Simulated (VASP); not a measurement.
Here is a VASP 6.6.1 calculation.

The input INCAR:

```
PREC = Accurate ; ENCUT = 520
EDIFF = 1E-7 ; ISMEAR = -1
SIGMA = 0.05 ; LREAL = F
LASPH = T ; NELM = 80
ALGO = Normal ; ISIF = 2
LWAVE = F ; LCHARG = F
GGA = PS ; NBANDS = 30
```

KPOINTS

```
regular mesh
0
Gamma
  7 7 7
```

File POSCAR:

```
Cu3Pd
1.0
    3.6970000000      0.0000000000      0.0000000000
    0.0000000000      3.6970000000      0.0000000000
    0.0000000000      0.0000000000      3.6590000000
Pd Cu
1 3
Direct
   -0.0089280000      0.0109840000      0.0042270000
    0.4888060000      0.4894250000     -0.0038620000
    0.5032950000     -0.0089960000      0.5022960000
   -0.0016240000      0.4851210000      0.4936250000
```

Potentials or basis: VASP PAW PBE potentials, release 64 (Pd, Cu).

The run is started by

```bash
$ cat potpaw_PBE.64/Pd/POTCAR potpaw_PBE.64/Cu/POTCAR > POTCAR
$ mpirun -np 1 vasp_std > vasp.out
```

Task: Predict the band gap on the k mesh.

Result: None (metal or under the smearing width).

Task: Estimate the pressure.

Result: -2.8 GPa.

Task: Predict the largest force.

Result: 0.928 eV/Å.

Forces on the atoms (eV/Å):
```
Pd   0.187 -0.877 -0.241
Cu   0.122  0.401  0.028
Cu  -0.268 -0.072 -0.015
Cu  -0.041  0.549  0.228
```

Caveat: the PAW data sets were made with another functional, which shifts forces and pressure a little.

The PBEsol single point behind this (4 atoms in its input) needed 2.6 min of wall time on one MPI rank of Intel Xeon Platinum 8488C (Sapphire Rapids). The host was shared with other jobs.
